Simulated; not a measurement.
# MoC under strain

Computed with DFT PBEsol, scalar-relativistic, plane waves, PAW. Settings: 420 eV cutoff, 18×18×14 k-mesh, Gaussian smearing of 0.10 eV, no spin polarisation.

Starting point, cell and atoms relaxed:

```
CELL_PARAMETERS angstrom
2.89179 0.00000 0.00000
-1.44590 2.50437 0.00000
0.00000 0.00000 2.80500
ATOMIC_POSITIONS crystal
Mo 0.00000 0.00000 0.00000
C 0.33333 0.66667 0.50000
```

Deformation: c alone is stretched, the rest of the cell is held and the atoms relax, all within the symmetry that the strain leaves. Energies are extrapolated to zero smearing. Stress is positive in compression, on the Cartesian axes of the cell above.

Strains computed: -4.5, -3.0, -1.5, +1.5, +3.0, +4.5 %.

Task: At which strain does the energy stand 27.2 meV/atom over the relaxed crystal with σxx = 5.92, σyy = 5.92, σzz = 29.72 GPa?

Result: -3.0 %.

Time and hardware: 7 of the runs behind this (PBEsol single point; inputs of 2 atoms) took 6.5 to 9.7 s of wall time each (median 6.6 s), on one thread (processor not recorded). The program was a development build.
